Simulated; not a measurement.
A plane-wave DFT run (scalar-relativistic PAW potentials unless the input names others): input and command.

```yaml
crystal:
  lattice:
    - [-1.9595723798, 1.9595723798, 4.6869385024]
    - [1.9595723798, -1.9595723798, 4.6869385024]
    - [1.9595723798, 1.9595723798, -4.6869385024]
  atoms:
    - { symbol: Xx, position: [0.0, 0.0, 0.0] }
    - { symbol: Ni, position: [0.75, 0.25, 0.5] }
    - { symbol: Ni, position: [0.25, 0.75, 0.5] }
    - { symbol: P, position: [0.6244912201, 0.6244912201, 0.0] }
    - { symbol: P, position: [0.3755087799, 0.3755087799, 0.0] }
basis:
  ecutwfc: 420
kpoints:
  mp_grid: { grid: [14, 14, 14] }
hamiltonian:
  xc: pbe
scf:
  occupations: { method: gaussian, width: 0.1 }
  max_iter: 80
output:
  forces: true
  eigenvalues: true
  stress: true
```

```bash
dft run input.yaml --threads 1 --pin off --max-ram 2560MiB --backend cpu --events-out ev --progress --plain --runs-dir out
```

Q: What will the program do with this input?

A: The program refuses it, because of an unknown element (crystal.atoms[0].symbol: "Ca" → "Xx"). With the sound run's settings it is accepted.

Abridged log:
```
Error: YAML parse error: error: line 7 column 17: `Xx` is not an element symbol (H … Og, case-exact)
 --> <input>:7:17
  |
5 |     - [1.9595723798, 1.9595723798, -4.6869385024]
6 |   atoms:
7 |     - { symbol: Xx, position: [0.0, 0.0, 0.0] }
  |                 ^ `Xx` is not an element symbol (H … Og, case-exact)
8 |     - { symbol: Ni, position: [0.75, 0.25, 0.5] }
9 |     - { symbol: Ni, position: [0.25, 0.75, 0.5] }
  |
```